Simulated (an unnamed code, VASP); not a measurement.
Two plane-wave programs on MgSi

Contents of INCAR:

```
PREC = Accurate
ENCUT = 520
EDIFF = 1E-7
ISMEAR = -1
SIGMA = 0.05
LREAL = F
LASPH = T
NELM = 80
ALGO = Normal
ISIF = 2
LWAVE = F
LCHARG = F
GGA = PE
NBANDS = 10
```

Contents of KPOINTS:

```
regular mesh
0
Gamma
  9 9 7
```

Contents of POSCAR:

```
MgSi
1.0
    2.9466667311      0.0000000000      0.0000000000
    0.0000000000      2.9466667311      0.0000000000
    0.0000000000      0.0000000000      4.1574256529
Si Mg
1 1
Direct
    0.5000000000      0.5000000000      0.5000000000
    0.0000000000      0.0000000000      0.0000000000
```

input.yaml

```yaml
crystal:
  lattice:
    - [2.9466667311, 0.0, 0.0]
    - [0.0, 2.9466667311, 0.0]
    - [0.0, 0.0, 4.1574256529]
  atoms:
    - { symbol: Si, position: [0.5, 0.5, 0.5] }
    - { symbol: Mg, position: [0.0, 0.0, 0.0] }
hamiltonian:
  xc: pbe
  pseudopotentials: { kind: paw }
kpoints:
  mp_grid: { grid: [9, 9, 7] }
scf:
  occupations: { method: fermi_dirac, width: 0.05 }
output:
  forces: true
  stress: true
  eigenvalues: true
  write_density: true
  write_potential: true
  elf: true
  volumetric_format: npy
```

Change from the starting cell: volume scaled by 1.04.

Alike in both runs: task single point; functional PBE; k mesh 9 × 9 × 7; occupations fermi-dirac, width 0.05 eV; no spin polarisation.

|  | VASP | unnamed code |
| --- | --- | --- |
| version | VASP 6.6.1 | unnamed code |
| potentials or method | VASP PAW PBE potentials, release 64 (Si, Mg) | unnamed-code PAW |
| plane-wave cutoff (eV) | 520 | 420 |
| valence electrons in the cell | 6 | 14 |

The unnamed code gave:

| Property | Result |
| --- | --- |
| gap on the k mesh at the Fermi level (eV) | none |
| pressure (GPa) | -2.2 |
| largest component of the traceless stress (GPa) | 4.20 |

**Question.** Which values does VASP return?

**Answer.** gap on the k mesh at the Fermi level (eV): none; pressure (GPa): -2.3; largest component of the traceless stress (GPa): 4.23.

A gap of «none» marks a metal or a gap that the smearing closes. With one functional, cell and mesh, what is left measures potentials, basis and numerics. The two sets of potentials don't hold the same shells in valence.

Time and hardware:

|  | VASP | unnamed code |
| --- | --- | --- |
| wall time | not given | 0.55 s |
| run on | 1 core | 2 threads |
| processor | Intel Xeon Platinum 8488C (Sapphire Rapids) | Intel Xeon 6975P-C (Granite Rapids) |
| launch command | `mpirun -np 1 vasp_std > vasp.out` | `dft run input.yaml --threads 2 --pin off --max-ram 5120MiB --backend cpu --events-out ev --progress --plain --runs-dir out` |

Each run was timed once on a shared host, so it is rough. A run may also have computed things that aren't shown. The unnamed code was a development build.
